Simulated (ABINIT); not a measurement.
Runs of ABINIT 10.8.3 (patched build) on InTe. The structure is cubic, space group Fm-3m (No. 225). Conventional cell: a = 6.160 Å, b = 6.160 Å, c = 6.160 Å, α = 90.00°, β = 90.00°, γ = 90.00°. Te (site symmetry m-3m) is surrounded by 6 In at 3.08 Å. In (site symmetry m-3m) has 6 Te at 3.08 Å as nearest neighbours. 

```csv
task,level,potentials or basis,spin,k mesh,cutoff (eV),fine-grid cutoff,mesh quality,gap on the mesh (eV),pressure (GPa)
band structure,LDA,JTH PAW LDA v2.0,off,8 × 8 × 8,463,925.187 eV,not flagged,none,-
single point,LDA,JTH PAW LDA v2.0,off,6 × 6 × 6,463,925.187 eV,not flagged,none,-
band structure,AM05,JTH PAW PBE v2.0,"SOC, no magnetisation",8 × 8 × 8,599,1197.3 eV,not flagged,none,0.5
single point,LDA,JTH PAW LDA v2.0,off,10 × 10 × 10,463,925.187 eV,not flagged,none,-
single point,PBEsol,JTH PAW PBE v2.0,off,3 × 3 × 3,599,1197.3 eV,coarse,none,(a)
single point,LDA,JTH PAW LDA v2.0,off,3 × 3 × 3,463,925.187 eV,coarse,none,-
single point,r2SCAN,JTH PAW PBE v2.0,off,10 × 10 × 10,707,1306.15 eV,not flagged,none,1.4
band structure,LDA-PZ,JTH PAW LDA v2.0,"SOC, no magnetisation",8 × 8 × 8,463,925.187 eV,not flagged,none,-
```

Alike in all rows: cell as given; smearing fermi-dirac 0.05 eV.

Task: Fill in the values left out.

Result: (a) 0.4.

Caveats: some runs use coarse meshes; the PAW data sets were made with another functional, which shifts forces and pressure a little (some runs); spin-orbit coupling is left out, which moves the levels of the heavy elements (some runs).

A k mesh can miss the band edges, and rows without SOC leave out spin-orbit coupling on In, Te.

A gap of «none» marks a metal or a gap under the smearing width.

Runs at the PBE level aren't shown here.

Wall time of the runs with 2 atoms in the input: LDA single point (3 runs), 3.4 to 23 s each; PBEsol single point, 11 s; LDA band structure, 76 s; r2SCAN single point, 3 min; LDA-PZ band structure with spin-orbit coupling, 4.7 min; AM05 band structure with spin-orbit coupling, 6.7 min. They ran on one thread of Arm Neoverse V1. Launch command: `abinit run.abi > log 2>&1`. This isn't a like-for-like benchmark. The hosts were shared with other jobs.
